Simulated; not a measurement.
SnPt:

```xyz
4
Lattice="4.1014 0.0000 0.0000 -2.0507 3.5519 0.0000 0.0000 0.0000 5.4405" Properties=species:S:1:pos:R:3 pbc="T T T"
Pt    0.0000    0.0000    2.7203
Pt    0.0000    0.0000    0.0000
Sn    2.0507    1.1840    4.0804
Sn    0.0000    2.3679    1.3601
```

A run of the program on this cell left the log below. Logs are shortened: lines on timing, memory, paths and dates and some standing lists are left out, and cuts for length are marked.

```text
Warning: RAYON_NUM_THREADS=2 ignored (pool sized by the plan → 2); use --threads N
Engine: dft, aarch64-unknown-linux-gnu
Pseudopotentials: kind: paw
Pseudopotential: Pt, paw, valence charge 18, recommended cutoff 420 eV (normal), Pt.paw
Pseudopotential: Sn, paw, valence charge 14, recommended cutoff 420 eV (normal), Sn.paw
Functional definition: PBEsol
  exchange = pbesol_x
  correlation = pbesol_c
Crystal: 4 atoms, lattice volume = 79.256 Å³
Basis set: ecut = 420 eV, 1555 PW (Γ), exchange–correlation on 60×60×80 points (8 copies of the dense FFT grid, shifted against one another)
Bands: 39, of which v1, the nominal top of the filled ones, is band 32 counted from 1 (31 counted from 0)
Symmetry: 24 space group operations
Space group: P63/mmc (ITA 194), of the structure as read, at distance tolerance 4.3e-5 Å
k-points: 30 of 320
Non-local potential: Pt, projectors of the file, l = 0: 3, l = 1: 2, l = 2: 2, l = 3: 1
Non-local potential: Sn, projectors of the file, l = 0: 2, l = 1: 2, l = 2: 2, l = 3: 2
PAW form: soft (Blöchl's): semilocal exchange-correlation on the pseudo side does not see the compensation charge
PAW frozen core: Pt, regenerated for the run's functional, and the local potential with it (the file was generated under x = pbe(κ = 0.804, μ = 0.2195149727645171), c = pbe(β = 0.06672455060314922))
PAW frozen core: Sn, regenerated for the run's functional, and the local potential with it (the file was generated under x = pbe(κ = 0.804, μ = 0.2195149727645171), c = pbe(β = 0.06672455060314922))
PAW one-centre angular grid: Pt, 590 points (default); XC on 64 Gauss nodes
PAW one-centre angular grid: Sn, 590 points (default); XC on 64 Gauss nodes
[... 83 lines left out ...]
  E_aug_tail   = 0.000389  (compensation charges beyond the density's cutoff)
  E_ewald      = -7651.854634
  E_core_change = 1.143642  (= ΣΔE_core)
  E_smearing   = -0.007810  (= −TS)
  E_closure    = 0.000000  (closes the sum)
  Σ components = -36669.560207   (vs F -36669.560207, Δ=0.00e0)
--- Forces (eV/Å), atoms counted from 1 ---
  atom   1  Pt    -0.00000000     0.00000000     0.00000000
  atom   2  Pt    -0.00000000    -0.00000000     0.00000000
  atom   3  Sn    -0.00000000    -0.00000000    -0.00000000
  atom   4  Sn     0.00000000     0.00000000     0.00000000
  max |Σ_I F_I| component: 5.26e-30 eV/Å
--- Stress (GPa, compression-positive) ---
       -0.005012       0.000000       0.000000
        0.000000      -0.005012       0.000000
        0.000000       0.000000      -0.007437
  P = ⅓ Tr σ = -0.0058 GPa (-0.058 kbar)
--- Band table (eV; the first three rows and the last of 30) ---
  k-point 0: bands = ["-82.6101", "-82.5951", "-37.0543", "-36.7892", "-36.7892", "-36.7588", "-36.7588", "-36.7410", "-5.4093", "-5.4093", "-5.3561", "-5.3561", "-5.3521", "-5.3381", "-5.3381", "-5.3337", "-5.3130", "-5.3130", "4.6987", "9.6578", "9.9361", "10.3688", "10.7256", "10.7256", "11.9154", "11.9154", "12.8614", "12.8614", "14.1802", "14.1802", "17.3535", "17.8170", "17.8170", "19.8005", "20.8670", "21.3252", "21.3252", "21.8077", "22.7389"]
  k-point 1: bands = ["-82.6087", "-82.5966", "-37.0248", "-36.7863", "-36.7863", "-36.7714", "-36.7617", "-36.7617", "-5.4025", "-5.4025", "-5.3581", "-5.3581", "-5.3500", "-5.3376", "-5.3376", "-5.3351", "-5.3185", "-5.3185", "4.9342", "8.1292", "10.6637", "10.8992", "10.8992", "11.4313", "12.0502", "12.0502", "12.6369", "12.6369", "13.7594", "13.7594", "16.7257", "18.3994", "18.3994", "19.6798", "20.3951", "21.1728", "21.1728", "22.3635", "22.8277"]
  k-point 2: bands = ["-82.6050", "-82.6003", "-36.9473", "-36.8505", "-36.7787", "-36.7787", "-36.7693", "-36.7693", "-5.3852", "-5.3852", "-5.3672", "-5.3672", "-5.3448", "-5.3391", "-5.3354", "-5.3354", "-5.3292", "-5.3292", "5.6202", "6.7071", "11.3854", "11.3854", "11.4413", "12.0545", "12.0545", "12.1209", "12.4370", "12.4370", "13.0345", "13.0345", "16.5214", "17.8889", "19.5596", "19.5596", "20.6047", "20.6047", "21.5879", "22.7962", "23.0890"]
  k-point 29: bands = ["-82.6049", "-82.6003", "-36.9469", "-36.8503", "-36.7806", "-36.7800", "-36.7711", "-36.7706", "-5.3884", "-5.3792", "-5.3790", "-5.3506", "-5.3436", "-5.3361", "-5.3288", "-5.3271", "-5.3094", "-5.3089", "7.9330", "7.9713", "10.1719", "10.7915", "11.0262", "11.6369", "12.0489", "12.2474", "12.4915", "12.8844", "12.9453", "13.1104", "14.1789", "14.5536", "15.0982", "15.8151", "21.2785", "21.6635", "22.9715", "23.2291", "24.2999"]
--- Relaxed structure (5 steps of the walk, 4 accepted, 1 SCFs on fresh bases) ---
  F+E_penalty+E_count = -36669.56020735 eV   max|allowed force component| = 1.388e-17 eV/Å   (the final SCF, on the basis selected at the relaxed cell)
  cell:  # Å, volume = 80.1318 Å³
    - [4.124221418581978, -4.788838101032746e-37, -4.597284576991437e-34]
    - [-2.062110709290989, 3.571680519323888, 3.5833791548220657e-19]
    - [-6.09829003292943e-34, 5.488691468912747e-19, 5.43989007039676]
  atoms:
    - { symbol: Pt, position: [6.018531076210112e-35, 1.8055593228630336e-34, 0.5] }
    - { symbol: Pt, position: [5.885678365615732e-35, 1.7991134060577125e-34, -3.1113167267421736e-37] }
    - { symbol: Sn, position: [0.6666666666666666, 0.3333333333333333, 0.75] }
    - { symbol: Sn, position: [0.3333333333333333, 0.6666666666666666, 0.25] }
```

Question: What input gives this log?

Answer: Relaxation of cell and atoms with PBEsol, no spin polarisation. The files as run (others can give the same):

input.yaml
```yaml
crystal:
  lattice:
    - [4.1014, 0.0, 0.0]
    - [-2.0507, 3.5519165911, 0.0]
    - [0.0, 0.0, 5.4405]
  atoms:
    - { symbol: Pt, position: [0.0, 0.0, 0.5] }
    - { symbol: Pt, position: [0.0, 0.0, 0.0] }
    - { symbol: Sn, position: [0.6666666667, 0.3333333333, 0.75] }
    - { symbol: Sn, position: [0.3333333333, 0.6666666667, 0.25] }
hamiltonian:
  xc: pbesol
  pseudopotentials: { kind: paw }
kpoints:
  mp_grid: { grid: [8, 8, 5] }
scf:
  occupations: { method: fermi_dirac, width: 0.05 }
output:
  forces: true
  stress: true
  eigenvalues: true
relax:
  f_tol: 0.01
  max_steps: 40
  cell: { stress_tol: 0.05 }
```

Potentials or basis: built-in PAW.
Run with:
```bash
$ dft run input.yaml --threads 2 --pin off --max-ram 5632MiB --backend cpu --events-out ev --progress --plain --runs-dir out
```

Caveat: the plane-wave basis is chosen anew once the cell has moved, so the energies of steps on either side of that aren't comparable; the PAW data sets come from PBE, with cores solved anew for the run's functional, which leaves a small shift of forces and pressure.

Run time: the PBEsol cell relaxation behind this (4 atoms in its input) took 16 s of wall time on 2 threads of Arm Neoverse V2, with a peak memory of 0.41 GiB. The host was shared, so the time is rough. The program was a development build.
